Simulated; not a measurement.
Space group P6_3/mmc (No. 194). a = 4.414 Å, b = 4.414 Å, c = 5.670 Å, α = 90.00°, β = 90.00°, γ = 120.00°
| atom | site | symmetry | x | y | z |
| --- | --- | --- | --- | --- | --- |
| Sn | 2c | -6m2 | 0.3333 | 0.6667 | 0.2500 |
| Au | 2a | -3m. | 0.0000 | 0.0000 | 0.0000 |

Equation of state of this SnAu structure (not necessarily the ground state), with shape and atoms relaxed at each volume where symmetry leaves them free. It has no gap at any of these volumes. Theory: DFT PBE, scalar-relativistic, plane waves, PAW.

Plane waves to 420 eV, a k mesh through Γ of 12×12×8 on the computed 4-atom cell and Gaussian smearing (0.10 eV); no spin polarisation.

```json
{"V (Å³/atom)": "21.049", "E − E(largest V) (meV/atom)": "56.70", "P (GPa)": "13.03"}
{"V (Å³/atom)": "21.766", "E − E(largest V) (meV/atom)": "8.11", "P (GPa)": "8.78"}
{"V (Å³/atom)": "22.484", "E − E(largest V) (meV/atom)": "-23.20", "P (GPa)": "5.28"}
{"V (Å³/atom)": "23.202", "E − E(largest V) (meV/atom)": "-40.24", "P (GPa)": "2.38"}
{"V (Å³/atom)": "23.919", "E − E(largest V) (meV/atom)": "-45.40", "P (GPa)": "-0.03"}
{"V (Å³/atom)": "24.637", "E − E(largest V) (meV/atom)": "-40.64", "P (GPa)": "-2.04"}
{"V (Å³/atom)": "25.354", "E − E(largest V) (meV/atom)": "-27.66", "P (GPa)": "-3.70"}
{"V (Å³/atom)": "26.311", "E − E(largest V) (meV/atom)": "0.00", "P (GPa)": "-5.46"}
```

Question: Fit a third-order Birch–Murnaghan equation to E(V).

Answer: V0 = 23.91 Å³/atom, B0 = 73 GPa, B0' = 5.2.

Spin-orbit coupling is left out, which matters for the bands of heavy elements.

Wall times with 4 atoms in the input, where recorded: PBE cell relaxation, 21 s on 2 threads; PBE fixed-volume relaxation (7 runs), 20 to 26 s each on one thread. They ran on Intel Xeon 6975P-C (Granite Rapids). Launch command of the longest: `dft run input.yaml --threads 1 --pin off --max-ram 2560MiB --backend cpu --events-out ev --progress --plain --runs-dir out`. The times give a sense of scale, and aren't a controlled comparison. The hosts were shared with other jobs. The program was a development build.
